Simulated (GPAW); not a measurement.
Runs of GPAW 26.7.0 on Ge. The structure is cubic, space group Fd-3m (No. 227). Conventional cell: a = 5.658 Å, b = 5.658 Å, c = 5.658 Å, α = 90.00°, β = 90.00°, γ = 90.00°. Ge (site symmetry -43m) has 4 Ge at 2.45 Å as nearest neighbours. 

| task | level | potentials or basis | cell | optimizer | fmax | max steps | target pressure | convergence | gap on the mesh (eV) | pressure (GPa) |
| --- | --- | --- | --- | --- | --- | --- | --- | --- | --- | --- |
| relaxation of cell and atoms | PBEsol | PAW data sets generated in the run's folder for this functional, pw | relaxed to 30 GPa | BFGS | 0.02 eV/Å | 60 | 30 GPa | density=1e-05 forces=0.0001 | 0.09 | 30.0 |
| relaxation of cell and atoms | PBEsol | PAW data sets generated in the run's folder for this functional, pw | relaxed to 2 GPa | BFGS | 0.02 eV/Å | 60 | 2 GPa | density=1e-05 forces=0.0001 | (a) | 2.0 |
| relaxation of cell and atoms | PBEsol | PAW data sets generated in the run's folder for this functional, pw | relaxed | BFGS | 0.02 eV/Å | 60 | - | density=1e-05 forces=0.0001 | none | 0.0 |
| relaxation of cell and atoms | PBEsol | PAW data sets generated in the run's folder for this functional, pw | relaxed to 10 GPa | BFGS | 0.02 eV/Å | 60 | 10 GPa | density=1e-05 forces=0.0001 | 0.34 | 9.9 |
| relaxation of cell and atoms | PBEsol | PAW data sets generated in the run's folder for this functional, pw | relaxed to 20 GPa | BFGS | 0.02 eV/Å | 60 | 20 GPa | density=1e-05 forces=0.0001 | (b) | 20.0 |
| relaxation of cell and atoms | PBEsol | PAW data sets generated in the run's folder for this functional, pw | relaxed to 5 GPa | BFGS | 0.02 eV/Å | 60 | 5 GPa | density=1e-05 forces=0.0001 | 0.30 | 5.0 |

Alike in all rows: no spin polarisation; k mesh 8 × 8 × 8; cutoff (eV) 600; smearing fermi-dirac 0.05 eV.

Task: Fill in the values left out.

Result: (a) 0.18; (b) 0.20.

Caveats: the real-space grid changes only in steps as the cell moves.

A k mesh can miss the band edges, and the runs leave out spin-orbit coupling on Ge.

A gap of «none» marks a metal or a gap under the smearing width.

Run times: 6 timed runs behind this (PBEsol cell relaxation; inputs of 2 atoms) took 24 to 38 s of wall time each (median 32 s), on one thread of Arm Neoverse V2. The hosts were shared, so the times are rough.
